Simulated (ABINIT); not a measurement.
The system is TaRu.

```
Ta Ru
1.0
     3.05300    0.00000    0.00000
     0.00000    3.05300    0.00000
     0.00000    0.00000    3.38900
Ta Ru
1 1
Direct
  0.50000 0.50000 0.50000
  0.00000 0.00000 0.00000
```

Base run:

```yaml
Program: ABINIT 10.8.3 (patched build)
Functional: PBEsol
Potentials_or_basis: PseudoDojo NC SR PBEsol v0.4.1 standard
Cutoff: 1034 eV
k_mesh: 16 × 16 × 12, shifted
Occupations: gaussian, width 0.136 eV
Spin: no spin polarisation
```

Its results: pressure -5.4 GPa.

Q: The run is repeated on the same cell with these changes: k mesh from 16 × 16 × 12, shifted to 7 × 7 × 6; occupations from gaussian, width 0.136 eV to fermi-dirac, width 0.05 eV. What comes out?

A: Pressure -6.0 GPa.

Cost: of two timed runs behind this, the shorter took 64 s of wall time and the longer 2.7 min, on 1 to 4 threads or MPI ranks of Arm Neoverse V1 or Intel Xeon 6975P-C (Granite Rapids). Shared hosts.
